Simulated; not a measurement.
YbSi₂Ni₂, settings compared

The command:

```bash
dft run input.yaml --threads 1 --pin off --max-ram 2560MiB --backend cpu --events-out ev --progress --plain --runs-dir out
```

input.yaml:

```yaml
crystal:
  lattice:
    - [0.0, 3.918811, 0.0]
    - [3.918811, 0.0, 0.0]
    - [1.959405, 1.959405, -4.779442]
  atoms:
    - { symbol: Ni, position: [0.75, 0.25, 0.5] }
    - { symbol: Ni, position: [0.25, 0.75, 0.5] }
    - { symbol: Si, position: [0.375, 0.375, 0.25] }
    - { symbol: Si, position: [0.625, 0.625, 0.75] }
    - { symbol: Yb, position: [0.0, 0.0, 0.0] }
  symmetry: { tolerance: 0.0003 }
kpoints:
  mp_grid: { grid: [5, 5, 5], shift: [0, 0, 0] }
magnetization:
  spin_polarized: false
scf:
  occupations: { method: fermi_dirac }
hamiltonian:
  pseudopotentials: { kind: paw }
  xc: pbe
basis:
  ecutwfc: 420
output:
  forces: true
  stress: true
  eigenvalues: true
```

Origin of the cell: a database entry, scaled a little.

The smearing width isn't typed, so it takes its default of 0.1 eV.

Output of this run (shortened):

```
SCF iter   1: F=—  HF=-26749.833833 eV  Δρ=3.45e-3  dr2=1.07e-2  defer=4
SCF iter   2: F=—  HF=-26749.832342 eV  Δρ=1.73e-3  dr2=3.71e-3  defer=6
SCF iter   3: F=—  HF=-26749.831969 eV  Δρ=5.82e-4  dr2=5.90e-4  defer=6
SCF iter   4: F=—  HF=-26749.831871 eV  Δρ=2.80e-4  dr2=8.50e-5  defer=6
SCF iter   5: F=—  HF=-26749.831847 eV  Δρ=1.10e-4  dr2=7.66e-6  defer=6
SCF iter   6: F=—  HF=-26749.831846 eV  Δρ=5.41e-5  dr2=3.07e-6  defer=6
SCF iter   7: F=—  HF=-26749.831846 eV  Δρ=3.15e-5  dr2=5.21e-7  defer=6
SCF iter   8: F=-26749.831846 eV  HF=-26749.831846 eV  Δρ=7.95e-6  dr2=4.66e-8
SCF 1 converged in 8 iterations: F = -26749.831846 eV  dr2 = 4.66e-8
SCF converged after 8 iterations
Free energy (F): -26749.831846 eV
Harris-Foulkes:  -26749.831846 eV  (|F-HF|=3.03e-8)
Internal energy: -26749.634837 eV  (E = F + TS)
E sigma→0 (E₀):  -26749.733342 eV
Entropy (-TS):   -0.197009 eV (-39.402 meV/atom)
Fermi energy:    14.616819 eV
--- Per-component energies (eV) ---
  E_band       = -536.911009
  E_kinetic    = 1018.120792
  E_local      = -14513.646959  (includes V_loc(G=0)·N_el)
  E_nonlocal   = 1853.642438
  E_hartree    = 6278.734143
  E_xc         = -451.947576
  E_vxc        = -527.106367  (∫ρ·V_xc dr)
  E_paw        = -11630.201441  (= ΣΔE_a)
  E_vpaw       = -925.393923  (= ΣTr[D̂ρ^β])
  E_aug_tail   = 0.001037  (compensation charges beyond the density's cutoff)
  E_ewald      = -9304.337271
  E_smearing   = -0.197009  (= −TS)
  Σ components = -26749.831846   (vs F -26749.831846, Δ=0.00e0)
--- Forces (eV/Å), atoms counted from 1 ---
  atom   1  Ni     0.000000    -0.000000     0.000000
  atom   2  Ni    -0.000000     0.000000     0.000000
  atom   3  Si    -0.000000    -0.000000    -0.138785
  atom   4  Si     0.000000     0.000000     0.138785
  atom   5  Yb    -0.000000    -0.000000     0.000000
  max |Σ_I F_I| component: 2.78e-17 eV/Å
--- Stress (GPa, compression-positive) ---
        2.278410       0.000000       0.000000
        0.000000       2.278410       0.000000
        0.000000       0.000000       3.351440
  P = ⅓ Tr σ = 2.6361 GPa (26.361 kbar)
```

The same input was run again with these changes:

1. `basis.xc_grid` default → 1; `kpoints.mp_grid.grid` [5, 5, 5] → [2, 2, 2]
2. `hamiltonian.dispersion` default → d4; `scf.algorithm` default → density_mixing
3. `kpoints.mp_grid.grid` [5, 5, 5] → [2, 2, 2]
4. `kpoints.mp_grid.grid` [5, 5, 5] → [2, 2, 2]; `basis.ecutwfc` 420 → "25.7 Ry"; `scf.n_extra_bands` default → 4

```json
{"run": "base", "end": "converged", "SCF iterations": "8", "P (GPa)": "2.64", "max force component (eV/Å)": "0.139", "moment (μB)": "–", "ΔE(σ→0) (meV/atom)": "0"}
{"run": "1", "end": "converged", "SCF iterations": "10", "P (GPa)": "0.81", "max force component (eV/Å)": "0.908", "moment (μB)": "–", "ΔE(σ→0) (meV/atom)": "-63.59"}
{"run": "2", "end": "converged", "SCF iterations": "8", "P (GPa)": "-1.69", "max force component (eV/Å)": "0.131", "moment (μB)": "–", "ΔE(σ→0) (meV/atom)": "–"}
{"run": "3", "end": "converged", "SCF iterations": "10", "P (GPa)": "0.81", "max force component (eV/Å)": "0.909", "moment (μB)": "–", "ΔE(σ→0) (meV/atom)": "-63.58"}
{"run": "4", "end": "converged", "SCF iterations": "9", "P (GPa)": "0.92", "max force component (eV/Å)": "0.897", "moment (μB)": "–", "ΔE(σ→0) (meV/atom)": "-53.38"}
```

Energies are compared only where functional, datasets, charge and starting cell are the same.

Not properties of the system: run 1 (too coarse or loose: `kpoints.mp_grid.grid` = [2, 2, 2]), run 3 (too coarse or loose: `kpoints.mp_grid.grid` = [2, 2, 2]), run 4 (too coarse or loose: `kpoints.mp_grid.grid` = [2, 2, 2], `basis.ecutwfc` = "25.7 Ry").

Caveats of the base run: f shells without a U or exact exchange are poorly placed; no spin polarisation, so a magnetic state may lie lower; no spin-orbit coupling, though heavy elements are present; the k mesh is coarse if the cell is a metal.

Run 4: the cutoff lies below the datasets' advice.

The base run ran for 2.8 s on 1 thread of Intel(R) Xeon(R) Platinum 8488C (Sapphire Rapids) (shared host), peak memory 0.44 GiB, from the program's own first density.
